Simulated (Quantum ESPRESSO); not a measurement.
# PtSeS (P3m1) in Quantum ESPRESSO: settings compared

The runs below take PtSeS through band structure, with LDA, PBEsol, r2SCAN.

Program: Quantum ESPRESSO 7.5. These are calculated values, not measurements. Logs are shortened: lines on timing, memory, paths and dates and some standing lists are left out, and cuts for length are marked.

## Step 1: Starting point

The structure is trigonal, space group P3m1 (No. 156). Conventional cell: a = 3.682 Å, b = 3.682 Å, c = 5.426 Å, α = 90.00°, β = 90.00°, γ = 120.00°. Pt (site symmetry 3m) has 3 S at 2.44 Å and 3 Se at 2.51 Å as nearest neighbours. Around Se (site symmetry 3m) lie 3 Pt at 2.51 Å. S (site symmetry 3m) has 3 Pt at 2.44 Å as nearest neighbours.

The cell comes from a database or a generator and needn't be the stable form of this composition.

## Step 2: Band structure, LDA

pw.in reads:

```
&CONTROL
  calculation = 'scf'
  prefix = 'pwscf'
  outdir = './tmp'
  pseudo_dir = './pseudo'
  tprnfor = .true.
  tstress = .true.
  disk_io = 'low'
/
&SYSTEM
  ibrav = 0
  celldm(1) = 8
  nat = 3
  ntyp = 3
  ecutwfc = 45
  ecutrho = 360
  nbnd = 21
  occupations = 'smearing'
  smearing = 'fd'
  degauss = 0.00367493
/
&ELECTRONS
  conv_thr = 6d-10
  electron_maxstep = 120
  mixing_beta = 0.5
/
ATOMIC_SPECIES
Pt   195.0840 pt_lda_v1.4.uspp.F.UPF
Se    78.9710 se_lda_v1.uspp.F.UPF
S     32.0600 s_lda_v1.4.uspp.F.UPF
CELL_PARAMETERS alat
  0.8698606355128   0.0000000000000   0.0000000000000
 -0.4349303177564   0.7533214081201   0.0000000000000
  0.0000000000000   0.0000000000000   1.2817965060183
ATOMIC_POSITIONS crystal
Pt     0.3333333333    0.6666666667    0.0080690000
Se     0.0000000000    0.0000000000    0.7616700000
S      0.6666666667    0.3333333333    0.2302610000
K_POINTS automatic
8 8 5 0 0 0
```

bands.in reads:

```
&CONTROL
  calculation = 'bands'
  prefix = 'pwscf'
  outdir = './tmp'
  pseudo_dir = './pseudo'
  disk_io = 'low'
  verbosity = 'high'
/
&SYSTEM
  ibrav = 0
  celldm(1) = 8
  nat = 3
  ntyp = 3
  ecutwfc = 45
  ecutrho = 360
  nbnd = 21
  occupations = 'smearing'
  smearing = 'fd'
  degauss = 0.00367493
/
&ELECTRONS
  conv_thr = 1d-08
  electron_maxstep = 120
  mixing_beta = 0.5
  diago_full_acc = .true.
  startingwfc = 'random'
/
ATOMIC_SPECIES
Pt   195.0840 pt_lda_v1.4.uspp.F.UPF
Se    78.9710 se_lda_v1.uspp.F.UPF
S     32.0600 s_lda_v1.4.uspp.F.UPF
CELL_PARAMETERS alat
  0.8698606355128   0.0000000000000   0.0000000000000
 -0.4349303177564   0.7533214081201   0.0000000000000
  0.0000000000000   0.0000000000000   1.2817965060183
ATOMIC_POSITIONS crystal
Pt     0.3333333333    0.6666666667    0.0080690000
Se     0.0000000000    0.0000000000    0.7616700000
S      0.6666666667    0.3333333333    0.2302610000
K_POINTS crystal
60
 0.0000000000  0.0000000000  0.0000000000 1
 0.0714285714  0.0000000000  0.0000000000 1
 0.1428571429  0.0000000000  0.0000000000 1
 0.2142857143  0.0000000000  0.0000000000 1
 0.2857142857  0.0000000000  0.0000000000 1
 0.3571428571  0.0000000000  0.0000000000 1
 0.4285714286  0.0000000000  0.0000000000 1
 0.5000000000  0.0000000000  0.0000000000 1
 0.4583333333  0.0833333333  0.0000000000 1
 0.4166666667  0.1666666667  0.0000000000 1
 0.3750000000  0.2500000000  0.0000000000 1
 0.3333333333  0.3333333333  0.0000000000 1
 0.2962962963  0.2962962963  0.0000000000 1
 0.2592592593  0.2592592593  0.0000000000 1
 0.2222222222  0.2222222222  0.0000000000 1
 0.1851851852  0.1851851852  0.0000000000 1
 0.1481481481  0.1481481481  0.0000000000 1
 0.1111111111  0.1111111111  0.0000000000 1
 0.0740740741  0.0740740741  0.0000000000 1
 0.0370370370  0.0370370370  0.0000000000 1
 0.0000000000  0.0000000000  0.0000000000 1
 0.0000000000  0.0000000000  0.1250000000 1
 0.0000000000  0.0000000000  0.2500000000 1
 0.0000000000  0.0000000000  0.3750000000 1
 0.0000000000  0.0000000000  0.5000000000 1
 0.0625000000  0.0000000000  0.5000000000 1
 0.1250000000  0.0000000000  0.5000000000 1
 0.1875000000  0.0000000000  0.5000000000 1
 0.2500000000  0.0000000000  0.5000000000 1
 0.3125000000  0.0000000000  0.5000000000 1
 0.3750000000  0.0000000000  0.5000000000 1
 0.4375000000  0.0000000000  0.5000000000 1
 0.5000000000  0.0000000000  0.5000000000 1
 0.4666666667  0.0666666667  0.5000000000 1
 0.4333333333  0.1333333333  0.5000000000 1
 0.4000000000  0.2000000000  0.5000000000 1
 0.3666666667  0.2666666667  0.5000000000 1
 0.3333333333  0.3333333333  0.5000000000 1
 0.3000000000  0.3000000000  0.5000000000 1
 0.2666666667  0.2666666667  0.5000000000 1
 0.2333333333  0.2333333333  0.5000000000 1
 0.2000000000  0.2000000000  0.5000000000 1
 0.1666666667  0.1666666667  0.5000000000 1
 0.1333333333  0.1333333333  0.5000000000 1
 0.1000000000  0.1000000000  0.5000000000 1
 0.0666666667  0.0666666667  0.5000000000 1
 0.0333333333  0.0333333333  0.5000000000 1
 0.0000000000  0.0000000000  0.5000000000 1
 0.5000000000  0.0000000000  0.5000000000 1
 0.5000000000  0.0000000000  0.4000000000 1
 0.5000000000  0.0000000000  0.3000000000 1
 0.5000000000  0.0000000000  0.2000000000 1
 0.5000000000  0.0000000000  0.1000000000 1
 0.5000000000  0.0000000000  0.0000000000 1
 0.3333333333  0.3333333333  0.0000000000 1
 0.3333333333  0.3333333333  0.1000000000 1
 0.3333333333  0.3333333333  0.2000000000 1
 0.3333333333  0.3333333333  0.3000000000 1
 0.3333333333  0.3333333333  0.4000000000 1
 0.3333333333  0.3333333333  0.5000000000 1
```

Potentials or basis: GBRV 1.5 LDA.

Started as:

```sh
OMP_NUM_THREADS=1 mpirun -n 2 pw.x -nk 2 -in pw.in > pw.out
OMP_NUM_THREADS=1 mpirun -n 2 pw.x -nk 2 -in bands.in > bands.out
```

pw.out:

```text
This program is part of the open-source Quantum ESPRESSO suite
     for quantum simulation of materials; please cite
[... 13 lines left out ...]
     --------------------
     sticks:   dense  smooth     PW     G-vecs:    dense   smooth      PW
     Sum        1201     595    187                49585    17509    2885

     Using Slab Decomposition

     bravais-lattice index     =            0
     lattice parameter (alat)  =       8.0000  a.u.
     unit-cell volume          =     430.0501 (a.u.)^3
     number of atoms/cell      =            3
     number of atomic types    =            3
     number of electrons       =        28.00
     number of Kohn-Sham states=           21
     kinetic-energy cutoff     =      45.0000  Ry
     charge density cutoff     =     360.0000  Ry
     scf convergence threshold =      6.0E-10
     mixing beta               =       0.5000
     number of iterations used =            8  plain     mixing
     Exchange-correlation=  SLA  PZ   NOGX NOGC
                           (   1   1   0   0   0   0   0)

     celldm(1)=   8.000000  celldm(2)=   0.000000  celldm(3)=   0.000000
     celldm(4)=   0.000000  celldm(5)=   0.000000  celldm(6)=   0.000000

     crystal axes: (cart. coord. in units of alat)
               a(1) = (   0.869861   0.000000   0.000000 )
               a(2) = (  -0.434930   0.753321   0.000000 )
               a(3) = (   0.000000   0.000000   1.281797 )

     reciprocal axes: (cart. coord. in units 2 pi/alat)
               b(1) = (  1.149609  0.663727 -0.000000 )
               b(2) = (  0.000000  1.327455  0.000000 )
               b(3) = (  0.000000 -0.000000  0.780155 )

     PseudoPot. # 1 for Pt read from file:
     pt_lda_v1.4.uspp.F.UPF
     Pseudo is Ultrasoft + core correction, Zval = 16.0
     Generated by new atomic code, or converted to UPF format
     Using radial grid of  985 points,  6 beta functions with:
                l(1) =   0
                l(2) =   0
                l(3) =   1
                l(4) =   1
                l(5) =   2
                l(6) =   2
     Q(r) pseudized with  8 coefficients,  rinner =    1.300   1.300   1.300
                                                       1.300   1.300

     PseudoPot. # 2 for Se read from file:
     se_lda_v1.uspp.F.UPF
     Pseudo is Ultrasoft + core correction, Zval =  6.0
     Generated by new atomic code, or converted to UPF format
     Using radial grid of  877 points,  6 beta functions with:
                l(1) =   0
                l(2) =   0
                l(3) =   1
                l(4) =   1
                l(5) =   2
                l(6) =   2
     Q(r) pseudized with  8 coefficients,  rinner =    1.300   1.300   1.300
                                                       1.300   1.300

     PseudoPot. # 3 for S  read from file:
     s_lda_v1.4.uspp.F.UPF
     Pseudo is Ultrasoft + core correction, Zval =  6.0
     Generated by new atomic code, or converted to UPF format
     Using radial grid of  907 points,  6 beta functions with:
                l(1) =   0
                l(2) =   0
                l(3) =   1
                l(4) =   1
                l(5) =   2
                l(6) =   2
     Q(r) pseudized with  8 coefficients,  rinner =    1.300   1.300   1.300
                                                       1.300   1.300

     atomic species   valence    mass     pseudopotential
     Pt               16.00   195.08400     Pt( 1.00)
     Se                6.00    78.97100     Se( 1.00)
     S                 6.00    32.06000     S ( 1.00)

      6 Sym. Ops. (no inversion) found

   Cartesian axes

     site n.     atom                  positions (alat units)
         1        Pt     tau(   1) = (  -0.0000000   0.5022143   0.0103428  )
         2        Se     tau(   2) = (   0.0000000   0.0000000   0.9763059  )
         3        S      tau(   3) = (   0.4349303   0.2511071   0.2951477  )

     number of k points=    40  Fermi-Dirac smearing, width (Ry)=  0.0037
                       cart. coord. in units 2pi/alat
        k(    1) = (   0.0000000   0.0000000   0.0000000), wk =   0.0062500
        k(    2) = (   0.0000000   0.0000000   0.1560310), wk =   0.0125000
        k(    3) = (   0.0000000   0.0000000   0.3120620), wk =   0.0125000
        k(    4) = (   0.0000000   0.1659318   0.0000000), wk =   0.0375000
        k(    5) = (   0.0000000   0.1659318   0.1560310), wk =   0.0375000
        k(    6) = (   0.0000000   0.1659318   0.3120620), wk =   0.0375000
[... 32 lines left out ...]
        k(   39) = (  -0.1437012  -0.5807614   0.1560310), wk =   0.0750000
        k(   40) = (  -0.1437012  -0.5807614   0.3120620), wk =   0.0750000

     Dense  grid:    49585 G-vectors     FFT dimensions: (  45,  45,  64)

     Smooth grid:    17509 G-vectors     FFT dimensions: (  30,  30,  45)

     Initial potential from superposition of free atoms

     starting charge      27.4999, renormalised to      28.0000

     negative rho (up, down):  1.796E-01 0.000E+00
     Starting wfcs are   20 randomized atomic wfcs +    1 random wfcs

     Self-consistent Calculation

     iteration #  1     ecut=    45.00 Ry     beta= 0.50
     Davidson diagonalization with overlap
     ethr =  1.00E-02,  avg # of iterations =  5.6

     negative rho (up, down):  1.655E-01 0.000E+00

     total energy              =    -277.10167811 Ry
     estimated scf accuracy    <       2.19817283 Ry

     iteration #  2     ecut=    45.00 Ry     beta= 0.50
     Davidson diagonalization with overlap
     ethr =  7.85E-03,  avg # of iterations =  2.0

     negative rho (up, down):  1.695E-01 0.000E+00

     total energy              =    -277.75513225 Ry
     estimated scf accuracy    <       3.11502097 Ry

     iteration #  3     ecut=    45.00 Ry     beta= 0.50
     Davidson diagonalization with overlap
     ethr =  7.85E-03,  avg # of iterations =  1.7

     negative rho (up, down):  1.687E-01 0.000E+00

     total energy              =    -278.15116952 Ry
     estimated scf accuracy    <       0.03308572 Ry

     iteration #  4     ecut=    45.00 Ry     beta= 0.50
     Davidson diagonalization with overlap
     ethr =  1.18E-04,  avg # of iterations =  4.7
[... 46 lines left out ...]
     negative rho (up, down):  1.681E-01 0.000E+00

     total energy              =    -278.16397888 Ry
     estimated scf accuracy    <       0.00000002 Ry

     iteration # 10     ecut=    45.00 Ry     beta= 0.50
     Davidson diagonalization with overlap
     ethr =  6.26E-11,  avg # of iterations =  6.8

     negative rho (up, down):  1.681E-01 0.000E+00

     total energy              =    -278.16397891 Ry
     estimated scf accuracy    <          1.9E-09 Ry

     iteration # 11     ecut=    45.00 Ry     beta= 0.50
     Davidson diagonalization with overlap
     ethr =  6.85E-12,  avg # of iterations =  4.2

     negative rho (up, down):  1.681E-01 0.000E+00

     End of self-consistent calculation

          k = 0.0000 0.0000 0.0000 (  2199 PWs)   bands (ev):

   -44.4949 -44.4949 -44.4162  -5.8648  -3.4601   2.6175   2.9898   2.9898
     5.4553   5.4553   6.9044   8.1240   8.1240   8.9740  10.9573  10.9573
    13.1356  13.5234  16.7239  16.7239  20.1309

          k = 0.0000 0.0000 0.1560 (  2206 PWs)   bands (ev):

   -44.4949 -44.4949 -44.4162  -5.7853  -3.6418   2.9567   2.9964   2.9964
     5.4507   5.4507   6.8524   8.0561   8.0561   8.4129  11.0926  11.0926
    13.5137  13.9725  16.6348  16.6348  19.2787

          k = 0.0000 0.0000 0.3121 (  2218 PWs)   bands (ev):

   -44.4949 -44.4949 -44.4162  -5.6299  -3.9491   3.0072   3.0072   3.6110
     5.4436   5.4436   6.6125   7.6927   7.9535   7.9535  11.3146  11.3146
    13.9699  14.8914  16.4622  16.4622  18.0613

          k = 0.0000 0.1659 0.0000 (  2201 PWs)   bands (ev):

   -44.4968 -44.4953 -44.4159  -5.6932  -3.5089   2.7900   3.0906   3.0960
     5.1819   5.3358   6.5345   7.8194   8.0829   8.9186  10.3665  10.8588
    13.9367  14.4537  16.2171  17.2804  19.0011

          k = 0.0000 0.1659 0.1560 (  2202 PWs)   bands (ev):

   -44.4968 -44.4953 -44.4159  -5.6171  -3.6650   2.8319   3.0891   3.3313
     5.1456   5.3402   6.5172   7.5893   8.1593   8.8732  10.4106  10.7010
    14.1459  14.5281  16.3575  17.4863  18.1826
[... 165 lines left out ...]
   -44.5014 -44.4965 -44.4153  -5.1485  -3.7618   3.0978   3.3589   3.5890
     4.4078   5.1601   6.1388   7.3712   7.6089   7.6701  10.4911  11.0088
    14.3662  15.4312  16.7126  17.7314  18.0162

          k = 0.0000-0.3319 0.3121 (  2202 PWs)   bands (ev):

   -44.5014 -44.4965 -44.4153  -5.0146  -3.9503   2.8917   3.3423   3.7517
     4.5896   5.1676   6.1671   7.4298   7.7871   7.8423  10.0039  10.7600
    14.1360  15.4553  16.7546  18.1406  18.1918

          k = 0.0000-0.4978 0.1560 (  2202 PWs)   bands (ev):

   -44.5061 -44.4977 -44.4146  -4.5714  -3.8678   2.6644   3.5143   3.8938
     4.4225   5.3957   6.0399   6.4062   6.9877   7.0248  10.8606  11.0301
    13.4445  15.2367  16.9920  17.6876  18.0465

          k = 0.0000-0.4978 0.3121 (  2198 PWs)   bands (ev):

   -44.5061 -44.4977 -44.4146  -4.5095  -3.9188   2.5069   3.4703   3.5707
     4.7057   5.4398   6.1754   6.3511   7.1278   7.5407  10.6276  10.6611
    13.4281  14.7832  16.6336  18.2845  18.7465

          k =-0.1437-0.4148 0.1560 (  2194 PWs)   bands (ev):

   -44.5040 -44.4980 -44.4148  -4.7745  -3.8092   3.1138   3.3650   3.6779
     4.4473   4.7795   6.0835   6.7544   7.2054   7.8470  10.3328  10.6914
    14.3385  15.7471  16.7048  17.5038  17.9158

          k =-0.1437-0.4148 0.3121 (  2193 PWs)   bands (ev):

   -44.5040 -44.4980 -44.4148  -4.6684  -3.9306   2.9115   3.1959   3.7490
     4.6786   4.8445   6.1344   6.9395   7.5020   7.6811  10.0434  10.5701
    14.3578  15.3850  17.1953  17.5607  18.0682

          k =-0.1437-0.5808 0.1560 (  2185 PWs)   bands (ev):

   -44.5070 -44.4992 -44.4144  -4.3336  -3.8585   2.4121   3.4426   4.2609
     4.4467   5.0827   5.9529   6.1354   6.8021   7.3429  10.3598  10.6880
    13.7680  15.5623  16.7705  17.5661  18.3878

          k =-0.1437-0.5808 0.3121 (  2182 PWs)   bands (ev):

   -44.5070 -44.4992 -44.4144  -4.3275  -3.8420   2.3141   3.3585   4.0390
     4.5607   5.1575   5.9893   6.1351   7.0692   7.3574  10.3129  10.9566
    13.7902  15.0021  16.7481  17.8068  18.3928

     the Fermi energy is     9.1743 ev

!    total energy              =    -278.16397891 Ry
     estimated scf accuracy    <          2.5E-10 Ry
     smearing contrib. (-TS)   =      -0.00002196 Ry
     internal energy E=F+TS    =    -278.16395695 Ry

     The total energy is F=E-TS. E is the sum of the following terms:
     one-electron contribution =    -108.37037831 Ry
     hartree contribution      =      67.79499554 Ry
     xc contribution           =     -94.34796076 Ry
     ewald contribution        =    -143.24061342 Ry

     convergence has been achieved in  11 iterations

     negative rho (up, down):  1.681E-01 0.000E+00

     Forces acting on atoms (cartesian axes, Ry/au):

     atom    1 type  1   force =     0.00000000   -0.00000000   -0.00235234
     atom    2 type  2   force =     0.00000000    0.00000000    0.02529243
     atom    3 type  3   force =     0.00000000    0.00000000   -0.02294009

     Total force =     0.034227     Total SCF correction =     0.000025

     Computing stress (Cartesian axis) and pressure

     negative rho (up, down):  1.681E-01 0.000E+00
          total   stress  (Ry/bohr**3)                   (kbar)     P=      -75.91
  -0.00054385   0.00000000   0.00000000          -80.00        0.00        0.00
  -0.00000000  -0.00054385   0.00000000           -0.00      -80.00        0.00
  -0.00000000  -0.00000000  -0.00046047           -0.00       -0.00      -67.74

=------------------------------------------------------------------------------=
   JOB DONE.
=------------------------------------------------------------------------------=
```

Run time: 41 s. Hardware: 2 MPI ranks of AMD EPYC 9R45 (Zen 5), shared host; peak memory 0.34 GiB.

Results:

| Property | Result |
| --- | --- |
| Free energy | -3784.6137 eV |
| Pressure | -7.6 GPa |
| Largest force | 0.650 eV/Å |
| Band gap on the k mesh | 0.47 eV, indirect (least direct gap 0.74 eV) |
| Band gap along the path | 0.38 eV, indirect (least direct gap 1.19 eV) |

Forces in eV/Å, atoms in the order of the input:
```
Pt   0.000  0.000 -0.060
Se   0.000  0.000  0.650
S    0.000  0.000 -0.590
```

Levels at the corners of the path, in eV from the valence-band top:
```csv
point,band 12,band 13,band 14,band 15,band 16,band 17
Γ,-0.86,-0.86,-0.01,1.97,1.97,4.15
M,-2.81,-2.80,-2.46,1.22,2.27,4.76
K,-2.54,-1.55,-1.33,0.38,0.68,4.64
Γ,-0.86,-0.86,-0.01,1.97,1.97,4.15
A,-1.38,-1.05,-1.05,2.37,2.37,5.07
L,-2.67,-2.52,-1.40,1.59,1.77,4.37
H,-3.08,-1.96,-1.79,1.53,2.01,6.22
A,-1.38,-1.05,-1.05,2.37,2.37,5.07
L,-2.67,-2.52,-1.40,1.59,1.77,4.37
M,-2.81,-2.80,-2.46,1.22,2.27,4.76
K,-2.54,-1.55,-1.33,0.38,0.68,4.64
H,-3.08,-1.96,-1.79,1.53,2.01,6.22
```

Caveat: some levels on the path didn't converge; spin-orbit coupling is left out, which moves the levels of the heavy elements; the mesh misses the band edges, which the band path finds closer together.

[end of part 1 of 2]
